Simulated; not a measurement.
**KF (Carobbiite): the effect of functional**

Crystal: KF (Carobbiite).

```
K F
1.0
     0.00000    2.61731    2.61731
     2.61731    0.00000    2.61731
     2.61731    2.61731    0.00000
K F
1 1
Direct
  0.00000 0.00000 0.00000
  0.50000 0.50000 0.50000
```

The cell isn't the ideal one: volume scaled by 0.94.

Alike in all runs:

```yaml
Program: an electronic-structure code
Task: single point
Potentials_or_basis: all-electron LAPW, scalar-relativistic
Basis_error_allowed: 0.001 eV/atom
k_mesh: 9 × 9 × 9
Occupations: fermi-dirac, width 0.05 eV
Spin: no spin polarisation
```

```tsv
functional	cutoff	gap on the mesh (eV)	pressure (GPa)
LDA	211 eV (chosen from the basis error)	?	?
PBEsol	212 eV (chosen from the basis error)	6.36	1.5
r2SCAN	213 eV (chosen from the basis error)	7.18	1.9
```

Task: What does the run with functional LDA give?

Result: gap on the mesh 6.13 eV; pressure -1.6 GPa.

Caveats: an odd mesh through Γ misses points on the zone boundary, where band edges often lie.

Wall-clock times with 2 atoms in the input: LDA single point, 4.3 s; PBEsol single point, 5.5 s; r2SCAN single point, 5.9 s. They ran on one thread of AMD EPYC 7R43 (Zen 3). This isn't a like-for-like benchmark. The hosts were shared, so the times are rough. The program was a development build.
